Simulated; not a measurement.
Level of theory: DFT PBE, scalar-relativistic, plane waves, PAW. All cells share a 420 eV cutoff and Γ-centred k meshes spaced at most 0.3 Å⁻¹ (0.19 for metals, 2π included).

All energies are static (0 K, no zero-point motion). Only the structures computed here compete, so a lower one can exist. The k mesh leaves about 4 meV/atom of noise in metals. No run is spin-polarised.

6 distinct structures were compared, and only named types are asked about.

Which is lower for Al2Cu, the anatase or the fluorite structure, and by how much?

The fluorite structure, by 456 meV/atom. It takes 16.1 Å³/atom against 21.2.

Timing: 13 of the runs behind this (PBE cell relaxation) took 4.4 s to 4.2 min of wall time each (median 46 s), on 1 to 4 threads of various AMD EPYC, Arm Neoverse and Intel Xeon processors (where recorded). Some shared hosts; development build.
